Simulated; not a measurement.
**One structure, 3 elements: AlN, AlP, AlAs**

Plane-wave DFT with scalar-relativistic PAW potentials, cutoff 420 eV, Γ-centred meshes chosen by cell and gap, Gaussian smearing with energies taken to zero width. Every cell was relaxed (cell and atoms) in a run of its own, within the symmetry of its start. Functional: LDA.

All members share space group P6_3mc and the same sites; only the element on one set of sites changes (N, P, As). Members needn't be the stable form of their composition. Energies over the elements, where given, are against the elements' standard states in the same functional (H₂, N₂, O₂ and halogens uncorrected, Hg as a solid). The first member:

Space group P6_3mc (No. 186). a = 3.089 Å, b = 3.089 Å, c = 4.943 Å, α = 90.00°, β = 90.00°, γ = 120.00°
```tsv
atom	site	symmetry	x	y	z
Al	2b	3m.	0.6667	0.3333	0.4990
N	2b	3m.	0.6667	0.3333	0.8810
```

Q: How do size, gap and binding change down the group?

A:
```csv
compound,V (Å³/atom),a (Å),c (Å),gap on mesh (eV),energy over elements (eV/atom)
AlN,10.21,3.089,4.943,4.42,-1.701
AlP,20.05,3.835,6.299,1.79,-0.599
AlAs,22.29,3.971,6.529,1.65,-0.466
```

Over the series the volume grows at each step down the group; the gap narrows; binding against the elements weakens. The p levels of the anion rise down the group and lift the valence band, the usual cause of such narrowing. Less electronegative, larger anions gain less from charge transfer and lattice energy, in line with the weaker binding.

Time and hardware: 7 timed runs behind this took 0.66 to 79 s of wall time each (median 5.1 s), on 1 to 4 threads of various AMD EPYC, Arm Neoverse and Intel Xeon processors (where recorded). Launch command of the longest: `dft run input.yaml --threads 1 --pin off --max-ram 3072MiB --backend cpu --events-out ev --progress --plain --runs-dir out`. Some hosts were shared with other jobs. The program was a development build.
